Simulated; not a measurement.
# SnS (P1): convergence with k mesh

Aim: find how far k mesh must go before the results for SnS settle, at PBE. This setting moves, with any that are tied to it; all else stays.

Everything below comes from runs of the program. Logs are shortened: lines on timing, memory, paths and dates and some standing lists are left out, and cuts for length are marked.

## Step 1: The cell of the first run

The typed cell holds 2 atoms: a = 4.101 Å, b = 4.101 Å, c = 4.101 Å, α = 60.00°, β = 60.00°, γ = 60.00°.

The cell isn't the ideal one: atoms moved at random, drawn with an rms of 0.05 Å.

## Step 2: With k mesh 3 × 3 × 3

Contents of input.yaml:

```yaml
crystal:
  lattice:
    - [0.0, 2.9, 2.9]
    - [2.9, 0.0, 2.9]
    - [2.9, 2.9, 0.0]
  atoms:
    - { symbol: Sn, position: [0.507172, 0.502909, 0.499691] }
    - { symbol: S, position: [-0.003728, 0.011865, -0.000681] }
hamiltonian:
  xc: pbe
  pseudopotentials: { kind: nc, accuracy: standard }
kpoints:
  mp_grid: { grid: [3, 3, 3] }
scf:
  occupations: { method: methfessel_paxton, width: 0.05 }
output:
  forces: true
  stress: true
  eigenvalues: true
```

Potentials or basis: PseudoDojo standard (PBE files).

Command:

```
$ dft run input.yaml --threads 2 --pin off --max-ram 5632MiB --backend cpu --events-out ev --progress --plain --runs-dir out
```

It took 1.6 s on 2 threads of Arm Neoverse V1, shared host; peak memory 0.3 GiB.

What came out:

```
Free energy            : -2445.7355 eV
Pressure               : -0.6 GPa
Largest force          : 0.008 eV/Å
Band gap on the k mesh : 2.14 eV, direct
```

## Step 3: With k mesh 4 × 4 × 4

Edit input.yaml of step 2 so:

```diff
@@ -12,3 +12,3 @@
 kpoints:
-  mp_grid: { grid: [3, 3, 3] }
+  mp_grid: { grid: [4, 4, 4] }
 scf:
```

Potentials or basis: PseudoDojo standard (PBE files).

Command:

```
$ dft run input.yaml --threads 2 --pin off --max-ram 5632MiB --backend cpu --events-out ev --progress --plain --runs-dir out
```

It took 3.5 s on 2 threads of Arm Neoverse V1, shared host; peak memory 0.34 GiB.

What came out:

- Free energy: -2445.5524 eV
- Pressure: -0.3 GPa
- Largest force: 0.010 eV/Å
- Band gap on the k mesh: 0.60 eV, direct

## Step 4: With k mesh 5 × 5 × 5

Edit input.yaml of step 3 so:

```diff
@@ -12,3 +12,3 @@
 kpoints:
-  mp_grid: { grid: [4, 4, 4] }
+  mp_grid: { grid: [5, 5, 5] }
 scf:
```

Command:

```
$ dft run input.yaml --threads 2 --pin off --max-ram 5632MiB --backend cpu --events-out ev --progress --plain --runs-dir out
```

Run time: 5.9 s. Hardware: 2 threads of Arm Neoverse V1, shared host; peak memory 0.37 GiB.

What came out:

| Item | Value |
| --- | --- |
| Free energy | -2445.5419 eV |
| Pressure | 1.0 GPa |
| Band gap on the k mesh | 1.22 eV, direct |

## Step 5: With k mesh 6 × 6 × 6

Edit input.yaml of step 4 so:

```diff
@@ -12,3 +12,3 @@
 kpoints:
-  mp_grid: { grid: [5, 5, 5] }
+  mp_grid: { grid: [6, 6, 6] }
 scf:
```

Command:

```
$ dft run input.yaml --threads 2 --pin off --max-ram 5632MiB --backend cpu --events-out ev --progress --plain --runs-dir out
```

Run time: 11 s. Hardware: 2 threads of Arm Neoverse V1, shared host; peak memory 0.44 GiB.

Results:

```yaml
Free_energy: -2445.5261 eV
Pressure: 0.9 GPa
Largest_force: 0.005 eV/Å
Band_gap_on_the_k_mesh: 0.62 eV, direct
```

## Step 6: With k mesh 7 × 7 × 7

Edit input.yaml of step 5 so:

```diff
@@ -12,3 +12,3 @@
 kpoints:
-  mp_grid: { grid: [6, 6, 6] }
+  mp_grid: { grid: [7, 7, 7] }
 scf:
```

Potentials or basis: PseudoDojo standard (PBE files).

Command:

```
$ dft run input.yaml --threads 2 --pin off --max-ram 5632MiB --backend cpu --events-out ev --progress --plain --runs-dir out
```

It took 17 s on 2 threads of Arm Neoverse V1, shared host; peak memory 0.52 GiB.

It converged, with:

```
Free energy            : -2445.5139 eV
Pressure               : 1.3 GPa
Band gap on the k mesh : 0.94 eV, indirect (least direct gap 0.97 eV)
```

## Step 7: With k mesh 9 × 9 × 9

Edit input.yaml of step 6 so:

```diff
@@ -12,3 +12,3 @@
 kpoints:
-  mp_grid: { grid: [7, 7, 7] }
+  mp_grid: { grid: [9, 9, 9] }
 scf:
```

Command:

```
$ dft run input.yaml --threads 2 --pin off --max-ram 5632MiB --backend cpu --events-out ev --progress --plain --runs-dir out
```

Wall time 36 s (2 threads of Arm Neoverse V1, shared host); peak memory 0.79 GiB.

Results (log left out):

* Free energy: -2445.5080 eV
* Pressure: 1.4 GPa
* Largest force: 0.003 eV/Å
* Band gap on the k mesh: 0.74 eV, indirect (least direct gap 0.77 eV)

## Step 8: With k mesh 11 × 11 × 11

Edit input.yaml of step 7 so:

```diff
@@ -12,3 +12,3 @@
 kpoints:
-  mp_grid: { grid: [9, 9, 9] }
+  mp_grid: { grid: [11, 11, 11] }
 scf:
```

Command:

```
$ dft run input.yaml --threads 2 --pin off --max-ram 5632MiB --backend cpu --events-out ev --progress --plain --runs-dir out
```

It took 64 s on 2 threads of Arm Neoverse V1, shared host; peak memory 1.2 GiB.

It converged, with:

| Property | Result |
| --- | --- |
| Free energy | -2445.5060 eV |
| Pressure | 1.4 GPa |
| Band gap on the k mesh | 0.56 eV, indirect (least direct gap 0.63 eV) |

## Step 9: With k mesh 13 × 13 × 13

Edit input.yaml of step 8 so:

```diff
@@ -12,3 +12,3 @@
 kpoints:
-  mp_grid: { grid: [11, 11, 11] }
+  mp_grid: { grid: [13, 13, 13] }
 scf:
```

Potentials or basis: PseudoDojo standard (PBE files).

Command:

```
$ dft run input.yaml --threads 2 --pin off --max-ram 5632MiB --backend cpu --events-out ev --progress --plain --runs-dir out
```

Standard output:

```text
Warning: RAYON_NUM_THREADS=2 ignored (pool sized by the plan → 2); use --threads N
Engine: dft, aarch64-unknown-linux-gnu
Pseudopotentials: kind: nc
Pseudopotential: Sn, nc, valence charge 14, recommended cutoff 979.609905 eV (normal), Sn.nc.paw (PseudoDojo's, or run here from an input of PseudoDojo's; its table is named by hamiltonian.pseudopotentials.accuracy)
Pseudopotential: S, nc, valence charge 6, recommended cutoff 770 eV (normal), S.nc.paw (PseudoDojo's, or run here from an input of PseudoDojo's; its table is named by hamiltonian.pseudopotentials.accuracy)
Functional definition: PBE
  parameter kappa = 0.804
  parameter beta = 0.06672455060314922
  exchange = pbe_x(kappa = kappa, mu = beta*pi^2/3)
  correlation = pbe_c(beta = beta)
Crystal: 2 atoms, lattice volume = 48.778 Å³
Basis set: ecut = 979.609905 eV, 3479 PW (Γ), exchange–correlation on 90×90×90 points (8 copies of the dense FFT grid, shifted against one another)
Bands: 14, of which v1, the nominal top of the filled ones, is band 10 counted from 1 (9 counted from 0)
Symmetry: 1 space group operations
Space group: P1 (ITA 1), of the structure as read, at distance tolerance 3.7e-5 Å
k-points: 1099 of 2197 (time reversal used)
Non-local potential: Sn, projectors of the file, l = 0: 2, l = 1: 2, l = 2: 2, l = 3: 2
Non-local potential: S, projectors of the file, l = 0: 2, l = 1: 2, l = 2: 2
Initial density: superposition of atomic densities (chi_scale 0.1, normalization cell, long waves kept (reshape's long-wave potential 0.00 eV rms))
Initial wavefunctions: pseudopotential atomic-orbital guess
Functional: x = pbe(κ = 0.804, μ = 0.2195149727645171), c = pbe(β = 0.06672455060314922)
SCF iter   1: F=—  HF=-2445.550909 eV  |F-HF|=—  |Δ(HF+E_count)|=         —  Δρ=2.03e-2  dr2=2.71e-1  ethr=3.10e-3  ⟨swp⟩=6.5  Hψ=100596  notcnv=0
preconditioner: auto → none  [insulator: Δε(μ)=0.415 eV  Ē_g=17.708 eV  σ=0.050 eV  W_gap=1.00  n_scr=14 (ndim 8)  ℏωp=23.8 eV  f_vac=0.000  D(μ)=-0.00/eV (n_scr^D=0)  ε∞_Penn≈2.8]
SCF iter   2: F=—  HF=-2445.505390 eV  |F-HF|=—  |Δ(HF+E_count)|=   4.55e-2  S|Δr|=    0.00e0  Δρ=9.56e-3  dr2=3.79e-2  ethr=1.35e-3  ⟨swp⟩=3.5  Hψ=34823  notcnv=0
SCF iter   3: F=—  HF=-2445.503939 eV  |F-HF|=—  |Δ(HF+E_count)|=   1.45e-3  S|Δr|=    0.00e0  Δρ=3.99e-3  dr2=8.41e-3  ethr=1.90e-4  ⟨swp⟩=3.4  Hψ=30771  notcnv=0
SCF iter   4: F=—  HF=-2445.505007 eV  |F-HF|=—  |Δ(HF+E_count)|=   1.07e-3  S|Δr|=    0.00e0  Δρ=8.30e-4  dr2=2.29e-4  ethr=4.20e-5  ⟨swp⟩=2.1  Hψ=18637  notcnv=0
SCF iter   5: F=—  HF=-2445.505133 eV  |F-HF|=—  |Δ(HF+E_count)|=   1.27e-4  S|Δr|=    0.00e0  Δρ=1.07e-4  dr2=3.65e-6  ethr=1.14e-6  ⟨swp⟩=2.3  Hψ=20805  notcnv=0
SCF iter   6: F=—  HF=-2445.505162 eV  |F-HF|=—  |Δ(HF+E_count)|=   2.84e-5  S|Δr|=    0.00e0  Δρ=5.27e-5  dr2=1.11e-6  ethr=1.82e-8  ⟨swp⟩=2.0  Hψ=26368  notcnv=0
SCF iter   7: F=-2445.505162 eV  HF=-2445.505162 eV  |F-HF|=1.36e-8  |Δ(HF+E_count)|=   1.41e-7  S|Δr|=    0.00e0  Δρ=6.44e-6  dr2=1.52e-8  ethr=5.00e-10  ⟨swp⟩=4.5  Hψ=76756  notcnv=0
SCF 1 converged in 7 iterations: F = -2445.505162 eV  dr2 = 1.52e-8
SCF converged after 7 iterations
Stability not checked: this state was not tested for a lower state beside it, because cold or Methfessel-Paxton smearing, or corrected tetrahedra, fill the levels in a way that the test cannot read (fill_not_monotonic; see scf.lower_state_search)
Free energy (F): -2445.505162 eV
Harris-Foulkes:  -2445.505162 eV  (|F-HF|=1.36e-8)
Internal energy: -2445.505162 eV  (E = F + TS)
E sigma→0 (E₀):  -2445.505162 eV
Fermi energy:    9.012091 eV
Step filling:    the computed levels leave a gap of 0.4219 eV = 8.4 smearing widths at the electron count; against every level under it full and every level over it empty, smearing changes F+E_penalty+E_count by +5.09e-9 meV and its σ→0 estimate by -4.23e-8 meV
--- Per-component energies (eV) ---
  E_band       = -97.293670
  E_kinetic    = 1383.353836
  E_local      = -1106.572002  (includes V_loc(G=0)·N_el)
  E_nonlocal   = -1027.860092
  E_hartree    = 538.926418
  E_xc         = -685.774795
  E_vxc        = -424.071300  (∫ρ·V_xc dr)
  E_ewald      = -1547.578527
  E_smearing   = 0.000000  (= −TS)
  E_closure    = -0.000000  (closes the sum)
  Σ components = -2445.505162   (vs F -2445.505162, Δ=0.00e0)
--- Forces (eV/Å), atoms counted from 1 ---
  atom   1  Sn     0.00099262    -0.00134015    -0.00021634
  atom   2  S     -0.00100026     0.00135023     0.00021804
  max |Σ_I F_I| component: 1.01e-5 eV/Å
--- Stress (GPa, compression-positive) ---
        1.439591      -0.013859      -0.002393
       -0.013859       1.451179       0.003141
       -0.002393       0.003141       1.424444
  P = ⅓ Tr σ = 1.4384 GPa (14.384 kbar)
--- Band table (eV; the first three rows and the last of 1099) ---
  k-point 0: bands = ["-12.8045", "-12.8044", "-12.8042", "-12.7928", "-12.7926", "-5.1721", "4.0213", "6.2440", "6.2484", "6.2497", "13.6374", "13.6430", "13.6624", "14.7824"]
  k-point 1: bands = ["-12.8041", "-12.8037", "-12.8035", "-12.7930", "-12.7929", "-5.1238", "3.7027", "6.2541", "6.2550", "6.5198", "13.1149", "13.2467", "13.2705", "14.8782"]
  k-point 2: bands = ["-12.8036", "-12.8023", "-12.8022", "-12.7930", "-12.7929", "-4.9835", "3.0203", "6.2754", "6.2762", "7.0682", "12.2191", "12.4792", "12.4908", "14.9901"]
  k-point 1098: bands = ["-12.8075", "-12.8055", "-12.8004", "-12.7827", "-12.7819", "-4.0397", "0.6443", "6.0474", "6.3793", "8.7945", "9.2248", "10.4335", "11.1216", "16.9560"]
```

It took 97 s on 2 threads of Arm Neoverse V1, shared host; peak memory 1.8 GiB.

What came out:

```yaml
Free_energy: -2445.5052 eV
Pressure: 1.4 GPa
Band_gap_on_the_k_mesh: 0.42 eV, direct
```

## Step 10: The series at a glance

| k mesh | energy less the tightest run, at zero smearing (meV/atom) | pressure (GPa) | largest force (eV/Å) | gap on the mesh (eV) | SCF cycles | CPU time (s) | peak memory (GiB) |
| --- | --- | --- | --- | --- | --- | --- | --- |
| 3 × 3 × 3 | -115.17 | -0.57 | 0.008 | 2.136 | 7 | 3 | 0.3 |
| 4 × 4 × 4 | -23.63 | -0.26 | 0.010 | 0.604 | 7 | 6.8 | 0.34 |
| 5 × 5 × 5 | -18.35 | 1.02 | 0.000 | 1.219 | 7 | 12 | 0.37 |
| 6 × 6 × 6 | -10.46 | 0.92 | 0.005 | 0.618 | 7 | 21 | 0.44 |
| 7 × 7 × 7 | -4.38 | 1.32 | 0.003 | 0.944 | 7 | 33 | 0.52 |
| 9 × 9 × 9 | -1.44 | 1.40 | 0.003 | 0.736 | 8 | 71 | 0.79 |
| 11 × 11 × 11 | -0.43 | 1.43 | 0.003 | 0.563 | 7 | 130 | 1.2 |
| 13 × 13 × 13 | 0.00 | 1.44 | 0.002 | 0.422 | 7 | 190 | 1.8 |

Against the tightest run, the energy stays within 1 meV/atom from 11 × 11 × 11 on; the pressure stays within 0.1 GPa from 9 × 9 × 9 on; the largest force stays within 0.005 eV/Å from 5 × 5 × 5 on. Not settled before the last step: the gap on the mesh (to 0.01 eV). Meshes of other sizes hit other points, so gaps and Fermi surfaces needn't settle smoothly. The tightest run that finished is the yardstick and may itself not be fully converged.

Caveats: odd divisions of the mesh miss points on the zone boundary, where band edges often lie, so the gap on the mesh can be too wide; spin-orbit coupling is left out, which moves the levels of the heavy elements.
